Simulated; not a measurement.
A plane-wave DFT run (scalar-relativistic PAW potentials unless the input names others): input and command.

```yaml
crystal:
  lattice:
    - [3.3310190971, 0.0, 0.0]
    - [0.0, 3.3310190971, 0.0]
    - [0.0, 0.0, 3.3310190971]
  atoms:
    - { symbol: Hf, position: [0.0, 0.0, 0.0] }
    - { symbol: Pd, position: [0.5, 0.5, 0.5] }
basis:
  ecutwfc: "450 eV"
kpoints:
  mp_grid: { grid: [12, 12, 12] }
hamiltonian:
  xc: pbe
scf:
  occupations: { method: gaussian, width: 0.1 }
output:
  forces: true
  eigenvalues: true
  stress: true
```

```bash
dft run input.yaml --threads 1 --pin off --max-ram 2560MiB --backend cpu --events-out ev --progress --plain --runs-dir out
```

Abridged log:
```
Basis set: ecut = 450 eV, 799 PW (Γ), exchange–correlation on 48×48×48 points (8 copies of the dense FFT grid, shifted against one another)
Bands: 27, of which v1, the nominal top of the filled ones, is band 22 counted from 1 (21 counted from 0)
Symmetry: 48 space group operations
k-points: 84 of 1728
SCF iter   1: F=—  HF=-22695.414982 eV  |F-HF|=—  |Δ(HF+E_count)|=         —  Δρ=1.90e-3  dr2=1.02e-3  ethr=1.77e-3  ⟨swp⟩=5.5  Hψ=8684  notcnv=0
SCF iter   2: F=—  HF=-22695.415462 eV  |F-HF|=—  |Δ(HF+E_count)|=   4.80e-4  Δρ=1.24e-3  dr2=4.74e-4  ethr=2.33e-6  ⟨swp⟩=2.7  Hψ=4482  notcnv=0
SCF iter   3: F=—  HF=-22695.415561 eV  |F-HF|=—  |Δ(HF+E_count)|=   9.88e-5  Δρ=3.78e-4  dr2=6.01e-5  ethr=1.08e-6  ⟨swp⟩=2.0  Hψ=3216  notcnv=0
SCF iter   4: F=—  HF=-22695.415493 eV  |F-HF|=—  |Δ(HF+E_count)|=   6.77e-5  Δρ=1.83e-4  dr2=5.19e-6  ethr=1.37e-7  ⟨swp⟩=2.0  Hψ=3968  notcnv=0
SCF iter   5: F=—  HF=-22695.415540 eV  |F-HF|=—  |Δ(HF+E_count)|=   4.70e-5  Δρ=6.55e-5  dr2=1.06e-6  ethr=1.18e-8  ⟨swp⟩=2.0  Hψ=4006  notcnv=0
SCF iter   6: F=—  HF=-22695.415540 eV  |F-HF|=—  |Δ(HF+E_count)|=   1.25e-7  Δρ=3.11e-5  dr2=1.81e-7  ethr=2.40e-9  ⟨swp⟩=2.5  Hψ=4011  notcnv=0
SCF iter   7: F=-22695.415540 eV  HF=-22695.415540 eV  |F-HF|=1.08e-9  |Δ(HF+E_count)|=   4.51e-8  Δρ=4.22e-6  dr2=3.07e-9  ethr=2.27e-10  ⟨swp⟩=5.1  Hψ=8172  notcnv=0
SCF 1 converged in 7 iterations: F = -22695.415540 eV  dr2 = 3.07e-9
SCF converged after 7 iterations
Free energy (F): -22695.415540 eV
Harris-Foulkes:  -22695.415540 eV  (|F-HF|=1.08e-9)
Internal energy: -22695.402726 eV  (E = F + TS)
E sigma→0 (E₀):  -22695.409133 eV
Entropy (-TS):   -0.012814 eV (-6.407 meV/atom)
Fermi energy:    20.574145 eV
--- Forces (eV/Å), atoms counted from 1 ---
  atom   1  Hf     0.00000000     0.00000000     0.00000000
  atom   2  Pd     0.00000000     0.00000000     0.00000000
--- Stress (GPa, compression-positive) ---
       -0.025538       0.000000       0.000000
        0.000000      -0.025538       0.000000
        0.000000       0.000000      -0.025538
  P = ⅓ Tr σ = -0.0255 GPa (-0.255 kbar)
```

Apart from outputs, empty bands and the relaxation, which only the reference makes, the input differs from a reference run on usual settings in basis.ecutwfc: 420 → "450 eV". The reference, at the same geometry, ended its own course with pressure -0.02 GPa, largest force 0.000 eV/Å, no gap on the mesh. This run converged in 7 SCF iterations with an energy at zero smearing 0.71 meV/atom below the reference's, pressure -0.03 GPa, largest force 0.000 eV/Å, no gap on the mesh.

Time: 3.5 s on 1 thread of Intel(R) Xeon(R) Platinum 8375C CPU @ 2.90GHz (Ice Lake), with other jobs on the host, peak memory 0.43 GiB.